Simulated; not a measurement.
# Sr3SnO: further runs on the relaxed cell

One table from this session's results is given with a row withheld; the runs are named, their logs left out.

Method: DFT PBE, scalar-relativistic, plane waves, PAW.

1 further run of the same task is left out (set aside as unsound or not needed).

**The starting structure**

The structure is cubic, space group Pm-3m (No. 221). Conventional cell: a = 5.174 Å, b = 5.174 Å, c = 5.174 Å, α = 90.00°, β = 90.00°, γ = 90.00°. Sr (site symmetry 4/mmm) has 2 O at 2.59 Å as nearest neighbours. Sn (site symmetry m-3m) has 12 Sr at 3.66 Å as nearest neighbours. Around O (site symmetry m-3m) lie 6 Sr at 2.59 Å.

Coordinates:

```cif
data_structure
_symmetry_space_group_name_H-M 'P 1'
_symmetry_Int_Tables_number 1
_cell_length_a 5.1737
_cell_length_b 5.1737
_cell_length_c 5.1737
_cell_angle_alpha 90.000
_cell_angle_beta 90.000
_cell_angle_gamma 90.000
_cell_volume 138.49
loop_
_atom_site_label
_atom_site_type_symbol
_atom_site_fract_x
_atom_site_fract_y
_atom_site_fract_z
_atom_site_occupancy
Sr1 Sr 0.00000 0.50000 0.50000 1
Sr2 Sr 0.50000 0.00000 0.50000 1
Sr3 Sr 0.50000 0.50000 0.00000 1
Sn1 Sn 0.00000 0.00000 0.00000 1
O1 O 0.50000 0.50000 0.50000 1
```

This cell was relaxed beforehand with the same method: volume 27.70 Å³/atom, gap on the mesh none (metal).

Set-up of the first run:

input.yaml reads:

```yaml
crystal:
  lattice:
    - [5.1736975207, 0.0, 0.0]
    - [0.0, 5.1736975207, 0.0]
    - [0.0, 0.0, 5.1736975207]
  atoms:
    - { symbol: Sr, position: [0.0, 0.5, 0.5] }
    - { symbol: Sr, position: [0.5, 0.0, 0.5] }
    - { symbol: Sr, position: [0.5, 0.5, 0.0] }
    - { symbol: Sn, position: [0.0, 0.0, 0.0] }
    - { symbol: O, position: [0.5, 0.5, 0.5] }
basis:
  ecutwfc: 420
kpoints:
  mp_grid: { grid: [8, 8, 8] }
  band_path:
    path:
      - [[0.0, 0.0, 0.0], [0.0, 0.5, 0.0], [0.5, 0.5, 0.0], [0.0, 0.0, 0.0], [0.5, 0.5, 0.5], [0.0, 0.5, 0.0]]
      - [[0.5, 0.5, 0.5], [0.5, 0.5, 0.0]]
    npoints: 14
hamiltonian:
  xc: pbe
scf:
  occupations: { method: gaussian, width: 0.1 }
  n_extra_bands: 12
output:
  forces: true
  stress: true
  eigenvalues: true
  populations: true
  dos: { projected: true, de: 0.02, nscf_kmesh: { grid: [12, 12, 12] } }
  bader: true
  write_density: true
  write_potential: true
  elf: true
  volumetric_format: npy
```

On the command line:

```console
dft run input.yaml --threads 4 --pin off --max-ram 10240MiB --backend cpu --events-out ev --progress --plain --runs-dir out
```

Among the steps run: Static run: bands, density of states and charges; The cell under PBEsol; Relaxing with LDA; Relaxing with PBE+D3(BJ).

One table of the session follows, with a row left open; its other results are not shown here.

It belongs to the step «One structure, several functionals». 

```
functional  a (Å)  b (Å)  c (Å)  volume (Å³/atom)
       PBE  5.174  5.174  5.174             27.70
    PBEsol  5.094  5.094  5.094             26.43
       LDA  5.025  5.025  5.025             25.37
PBE+D3(BJ)      ?      ?      ?                 ?
```

Estimate the missing values for PBE+D3(BJ).

The run gave: a (Å): 5.111; b (Å): 5.111; c (Å): 5.111; volume (Å³/atom): 26.71. In the column «a (Å)» it lies between PBEsol (5.094) and PBE (5.174).

Wall time of the runs with 5 atoms in the input, where recorded: PBE+D3(BJ) cell relaxation, 12 s; PBEsol cell relaxation, 13 s; LDA cell relaxation, 16 s. They ran on 4 threads of Intel Xeon Platinum 8259CL (Skylake/Cascade Lake). Each time covers all that its run computed. The hosts were shared, so the times are rough. The program was a development build.
